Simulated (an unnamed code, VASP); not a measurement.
## One calculation of TlCl, two programs

```
Tl Cl
1.0
     0.00000    3.21955    3.21955
     3.21955    0.00000    3.21955
     3.21955    3.21955    0.00000
Tl Cl
1 1
Direct
  0.00000 0.00000 0.00000
  0.50000 0.50000 0.50000
```

The cell comes from a database or a generator and needn't be the stable form of this composition.

Alike in both runs: task band structure; functional PBE; k mesh 7 × 7 × 7; occupations fermi-dirac, width 0.05 eV; no spin polarisation.

|  | VASP | unnamed code |
| --- | --- | --- |
| version | VASP 6.6.1 | unnamed code |
| potentials or method | VASP PAW PBE potentials, release 54 (Tl_d, Cl) | unnamed-code PAW |
| plane-wave cutoff (eV) | 900 | 420 |
| valence electrons in the cell | 20 | 20 |

The unnamed code gave:

- gap on the k mesh at the Fermi level (eV): 2.72
- least direct gap on the mesh (eV): 2.72
- gap along the band path (eV): 2.42
- pressure (GPa): 0.9

Task: Which values does VASP return?

Result: gap on the k mesh at the Fermi level (eV): 2.72; least direct gap on the mesh (eV): 2.72; gap along the band path (eV): 2.43; pressure (GPa): 0.9.

Caveats: spin-orbit coupling is left out, which as a rule narrows the gap of such compounds by several tenths of an eV; the mesh misses the band edges, which the band path finds closer together (VASP); the k mesh misses the band edges, so the gap on the mesh is wider than the one along the path (unnamed code). A hybrid or GW would open this gap; PBE tends to underestimate it.

Time and hardware:

- unnamed code: 2.8 s of wall time on 2 threads of an Arm Neoverse V2, started by `dft run input.yaml --threads 2 --pin off --max-ram 5632MiB --backend cpu --events-out ev --progress --plain --runs-dir out`.

Each time is that of a single run on a shared host, so it is rough. A time includes anything else that the run computed. The unnamed code was a development build. These times show the scale of the cost.
